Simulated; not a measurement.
# ZrB: properties at the relaxed cell

One table from this session's results is given with a row withheld; the runs are named, their logs left out.

Computed with an electronic-structure code (DFT PBE, scalar-relativistic, plane waves, PAW, unless a step's input says otherwise).

2 further runs of the same task are left out: 2 set aside as unsound or not needed.

## Starting point

Symmetry: Fm-3m, No. 225, cubic system. Conventional cell: a = 4.904 Å, b = 4.904 Å, c = 4.904 Å, α = 90.00°, β = 90.00°, γ = 90.00°. Zr (site symmetry m-3m) is surrounded by 6 B at 2.45 Å. Around B (site symmetry m-3m) lie 6 Zr at 2.45 Å.

Coordinates:

```cif
data_structure
_symmetry_space_group_name_H-M 'Fm-3m'
_symmetry_Int_Tables_number 225
_cell_length_a 4.9041
_cell_length_b 4.9041
_cell_length_c 4.9041
_cell_angle_alpha 90.000
_cell_angle_beta 90.000
_cell_angle_gamma 90.000
_cell_volume 117.94
loop_
_atom_site_label
_atom_site_type_symbol
_atom_site_symmetry_multiplicity
_atom_site_Wyckoff_symbol
_atom_site_fract_x
_atom_site_fract_y
_atom_site_fract_z
_atom_site_occupancy
Zr1 Zr 4 a 0.00000 0.00000 0.00000 1
B1 B 4 b 0.50000 0.00000 0.00000 1
```

It is the result of an earlier relaxation at this level (volume 14.74 Å³/atom; gap on the mesh: none (metal)).

The first run:

Contents of input.yaml:

```yaml
crystal:
  lattice:
    - [0.0, 2.4520505293, 2.4520505293]
    - [2.4520505293, 0.0, 2.4520505293]
    - [2.4520505293, 2.4520505293, 0.0]
  atoms:
    - { symbol: Zr, position: [0.0, 0.0, 0.0] }
    - { symbol: B, position: [0.5, 0.5, 0.5] }
basis:
  ecutwfc: 420
kpoints:
  mp_grid: { grid: [14, 14, 14] }
  band_path:
    path:
      - [[0.0, 0.0, 0.0], [0.5, 0.0, 0.5], [0.625, 0.25, 0.625]]
      - [[0.375, 0.375, 0.75], [0.0, 0.0, 0.0], [0.5, 0.5, 0.5], [0.5, 0.25, 0.75], [0.5, 0.0, 0.5]]
    npoints: 14
hamiltonian:
  xc: pbe
scf:
  occupations: { method: gaussian, width: 0.1 }
  n_extra_bands: 6
output:
  forces: true
  stress: true
  eigenvalues: true
  populations: true
  dos: { projected: true, de: 0.02, nscf_kmesh: { grid: [21, 21, 21] } }
  bader: true
  write_density: true
  write_potential: true
  elf: true
  volumetric_format: npy
```

Launch:

```
$ dft run input.yaml --threads 1 --pin off --max-ram 2560MiB --backend cpu --events-out ev --progress --plain --runs-dir out
```

Steps of the session up to this table: Static run: bands, density of states and charges; Point at V/V0 = 0.97; Point at V/V0 = 1.03; Volume × 0.94; Point at V/V0 = 1.06.

One table of the session follows, with a row left open; its other results are not shown here.

It belongs to the step «Equation of state». 

| volume (Å³/atom) | energy above the lowest point (meV/atom) | pressure (GPa) |
| --- | --- | --- |
| 13.858 | 29.2 | 11.16 |
| 14.301 | ? | ? |
| 14.743 | 0.0 | 0.00 |
| 15.185 | 6.4 | -4.46 |
| 15.628 | 24.1 | -8.30 |

Estimate the missing values for volume (Å³/atom) = 14.301.

Worked estimate for «energy above the lowest point (meV/atom)». A straight line through the neighbours (13.858, 29.2) and (14.743, 0.0) gives 29.2 + (0.0 − 29.2) × (14.301 − 13.858) / (14.743 − 13.858) = 14.6; a parabola fitted to 3 rows on both sides gives 7.6.

**Answer.** energy above the lowest point (meV/atom): 6.9; pressure (GPa): 5.17. In «energy above the lowest point (meV/atom)» the line misses by +7.7 and the parabola by +0.7.

Time and hardware: 5 of the runs behind this (PBE single point; inputs of 2 atoms) took 1.5 to 14 s of wall time each (median 1.6 s), on one thread of AMD EPYC 7R43 (Zen 3). The hosts were shared with other jobs. The program was a development build.
